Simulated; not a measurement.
**CrB2 (P6/mmm): response to moved atoms and strain**

How does CrB2 (P6/mmm) push back when it is distorted? Each run changes the relaxed cell in one way.

Method: DFT PBE with spin–orbit coupling, plane waves, PAW.

2 further runs of the same task are left out: 1 that didn't finish, 1 set aside as unsound or not needed.

## (1) The system as given

Symmetry: P6/mmm, No. 191, hexagonal system. Conventional cell: a = 2.960 Å, b = 2.960 Å, c = 3.030 Å, α = 90.00°, β = 90.00°, γ = 120.00°. Cr (site symmetry 6/mmm) has 12 B at 2.28 Å as nearest neighbours. B (site symmetry -6m2) is surrounded by 3 B at 1.71 Å and 6 Cr at 2.28 Å.

As a file:

```cif
data_structure
_symmetry_space_group_name_H-M 'P 1'
_symmetry_Int_Tables_number 1
_cell_length_a 2.9601
_cell_length_b 2.9601
_cell_length_c 3.0299
_cell_angle_alpha 90.000
_cell_angle_beta 90.000
_cell_angle_gamma 120.000
_cell_volume 22.99
loop_
_atom_site_label
_atom_site_type_symbol
_atom_site_fract_x
_atom_site_fract_y
_atom_site_fract_z
_atom_site_occupancy
Cr1 Cr 0.00000 0.00000 0.00000 1
B1 B 0.33333 0.66667 0.50000 1
B2 B 0.66667 0.33333 0.50000 1
```

An earlier run at PBE with spin–orbit coupling left this cell at 7.664 Å³/atom and 0.02 GPa (14×14×12 mesh).

The changes: atom 3 (B) moved 0.08 Å along y; strain e4 = -0.01, atoms carried along.

## (2) Atom 3 (B) moved 0.08 Å along y

input.yaml

```yaml
crystal:
  lattice:
    - [2.9600717599, 0.0, 0.0]
    - [-1.4800358799, 2.5634973411, 0.0]
    - [0.0, 0.0, 3.0299088541]
  atoms:
    - { symbol: Cr, position: [0.0, 0.0, 0.0], spin: 1.17, spin_axis: [0.0, 0.0, 1.0] }
    - { symbol: B, position: [0.3333333333, 0.6666666667, 0.5] }
    - { symbol: B, position: [0.6822703497, 0.3645406994, 0.5] }
basis:
  ecutwfc: 420
  ecutrho_ratio: 4
kpoints:
  mp_grid: { grid: [14, 14, 12] }
hamiltonian:
  xc: pbe
scf:
  occupations: { method: gaussian, width: 0.05 }
  lower_state_search: "off"
output:
  forces: true
  stress: true
  eigenvalues: true
  populations: true
  write_density: true
  write_potential: true
  elf: true
  volumetric_format: npy
magnetization:
  noncollinear: true
  spin_orbit: true
checkpoint:
  read: start.run
  write: ck
  compress: false
  write_wavefunctions: false
  write_every: 100000
```

start.run holds the converged state of the cell before the atoms were moved.

On the command line:

```console
dft run input.yaml --threads 4 --pin off --max-ram 7168MiB --backend cpu --events-out ev --progress --plain --runs-dir out
```

After this run come: Strain e4 = -0.01, atoms carried along.

Before running it: what results should come out? Wanted: for each run, change; change of free energy; largest force; largest change of stress.

**Answer**, as computed:

| change | change of free energy (meV/atom) | largest force (eV/Å) | largest change of stress (GPa) |
| --- | --- | --- | --- |
| atom 3 (B) moved 0.08 Å along y | 19.56 | 1.410 | 3.93 |
| strain e4 = -0.01, atoms carried along | 0.38 | 0.001 | 1.60 |

Moving atom 3 by 0.08 Å meets a restoring force of 1.410 eV/Å along the move, a force constant of about 17.6 eV/Å². The strain e4 = -0.01 changes that stress component by +1.60 GPa (compression positive), a ratio of 160 GPa; that is a secant over a finite strain with the atoms carried along, not the elastic constant. No change lowers the energy by more than 0.5 meV/atom; other distortions weren't tried.

Cost: 3 timed runs behind this (inputs of 3 atoms) took 13 to 25 s of wall time each, on 4 threads of AMD EPYC 9R45 (Zen 5). The hosts were shared, and the program was a development build.
